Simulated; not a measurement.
# WS$_{2}$: Se on a S site

The calculation used DFT PBE+D3(BJ), scalar-relativistic, plane waves, PAW. Settings: 420 eV cutoff, 2×2×2 k-mesh, Gaussian smearing of 0.01 eV, collinear spin in charge +1, -1 alone.

Host crystal, relaxed:

```
W S
1.0
     3.15409    0.00000    0.00000
    -1.57704    2.73152    0.00000
     0.00000    0.00000   12.14483
W S
2 4
Direct
  0.33333 0.66667 0.75000
  0.66667 0.33333 0.25000
  0.33333 0.66667 0.12034
  0.66667 0.33333 0.62034
  0.33333 0.66667 0.37966
  0.66667 0.33333 0.87966
```

Supercell of 42 atoms, rows in host cell vectors: 2 -1 0; -3 -2 0; 0 0 -1. Atoms relax at the host's cell, keeping the symmetry that the supercell leaves at the site. The cell is small, so energies carry finite-size errors of tenths of an eV. The host's Kohn–Sham gap is 0.88 eV. Atoms are taken from and returned to the elements' standard states. Charged cells are corrected for image charges with the computed static dielectric tensor (mean 11.7) and aligned with the host's potential at far atoms (alignment terms reach 0.30 eV; the program doubts the alignment in some charges, where it is up to 0.30 eV). No band-filling term is added, and the Fermi level counts from the host's valence band top.

Spin-orbit coupling is left out, which matters for the bands and energies of heavy elements. Starting moments were lost in some runs.

Defect: Se on a S site at (0.333, 0.667, 0.120) of the host cell.

(1) What is the formation energy of the neutral defect?

(2) Does the neutral defect carry a moment, and how do its surroundings relax?

(3) Charges +1, 0, -1 were computed. Which is stable where in the gap?

Results:

(1) 0.49 eV.

(2) The neutral run had no spin polarisation, so a moment wasn't tested. The nearest neighbours before are 3 W at 2.41 Å; after relaxation the atoms near the site are 3 W at 2.53 Å; the largest move is 0.14 Å.

(3) Among the charges computed the stable one is 0 at the valence band top and stays so across the gap. In charge +1, -1 the extra carrier would gain by moving to a band edge of the host, so it isn't bound in the gap. In charge +1, -1 the cell has partly filled bands: a level of the defect may be part filled, the carrier may sit in the host's bands, or levels may cross between the k points, so transitions that involve it are doubtful. Levels between neighbouring charges: (+1/0) -0.35 eV, (0/-1) 1.18 eV.

Wall-clock times with 42 atoms in the input, where recorded: PBE+D3(BJ) single point, 20 s on 4 threads of Arm Neoverse V1; PBE+D3(BJ) relaxation (3 runs), 3.3 to 9.3 min each on 4 threads of Arm Neoverse N1. Launch command: `dft run input.yaml --threads 4 --pin off --max-ram 6144MiB --backend cpu --events-out ev --progress --plain --runs-dir out`. The times give a sense of scale, and aren't a controlled comparison. The machines were shared with other jobs. The program was a development build.
